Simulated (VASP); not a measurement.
TaSe2, 6 atoms in the cell. The structure is hexagonal, space group P6_3/mmc (No. 194). The conventional cell has a = 3.430 Å, b = 3.430 Å, c = 12.710 Å, α = 90.00°, β = 90.00°, γ = 120.00°. Ta (site symmetry -6m2) is surrounded by 6 Se at 2.60 Å. Se (site symmetry 3m) has 3 Ta at 2.60 Å as nearest neighbours. 

- Program: VASP 6.6.1
- Task: single point
- Functional: LDA
- Potentials or basis: VASP PAW LDA potentials, release 64 (Ta_pv, Se)
- Cutoff: 520 eV
- k mesh: 9 × 9 × 2
- Occupations: gaussian, width 0.02 eV
- Spin: no spin polarisation
- Further INCAR settings: ALGO = Fast; EDIFF = 1e-06

Potentials or basis: VASP PAW LDA potentials, release 64 (Ta_pv, Se).

Run with:

```sh
$ cat potpaw_LDA.64/Ta_pv/POTCAR potpaw_LDA.64/Se/POTCAR > POTCAR
$ mpirun -np 1 vasp_std > vasp.out
```

Hardware: 1 thread of Intel(R) Xeon(R) Platinum 8488C (Sapphire Rapids), with other jobs on the host.

Q: How long does it take, and how much memory?

A: Run time: 91 s on 1 thread of Intel(R) Xeon(R) Platinum 8488C (Sapphire Rapids), with other jobs on the host, peak memory 0.25 GiB. Counts: scf iterations 16, k points 24.
